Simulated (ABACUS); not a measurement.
## HgS under changes of volume

One of the cells (21.736 Å³/atom); the others are scaled copies at fixed shape and fractional positions:

```xyz
2
Lattice="0.0000 2.7908 2.7908 2.7908 0.0000 2.7908 2.7908 2.7908 0.0000" Properties=species:S:1:pos:R:3 pbc="T T T"
Hg    0.0000    0.0000    0.0000
S     2.7908    2.7908    2.7908
```

Measurements of this composition are mostly on another form, of space group No. 152.

```yaml
Program: ABACUS 3.10.1
Functional: PBE
Potentials_or_basis: PseudoDojo NC SR 0.4.1 PBE standard
Cutoff: 898 eV
Density_cutoff: 3592 eV
Basis: plane waves
k_mesh: 8 × 8 × 8
Occupations: fermi-dirac, width 0.05 eV
Spin: no spin polarisation
```

```csv
volume (Å³/atom),energy over the lowest point (meV/atom),pressure (GPa)
20.431,11.72,3.9
20.866,3.65,2.1
21.301,0.00,0.6
21.736,0.25,-0.7
22.170,3.94,-1.9
22.605,?,?
23.040,20.06,-3.9
```

**Question.** What does the run at 22.605 Å³/atom give?

**Answer.** Energy over the lowest point 10.66 meV/atom; pressure -3.0 GPa.

Worked out: A Birch-Murnaghan fit of order 3 (a polynomial in V^(-2/3)) to the other rows has its minimum at 21.49 Å³/atom with B0 = V·E''(V) = 67 GPa and B' = 5.2. It gives 10.66 meV/atom at 22.605 Å³/atom, against the run's 10.66, and -dE/dV = -3.0 GPa, against -3.0.

Energies are extrapolated to zero smearing.

Run times: 7 timed runs behind this (PBE equation of state; inputs of 2 atoms) took 5.2 to 6.1 s of wall time each (median 6 s), on 4 MPI ranks of AMD EPYC 9R14 (Zen 4). Launch command: `OMP_NUM_THREADS=1 mpirun -np 4 abacus > log`. The hosts were shared with other jobs.
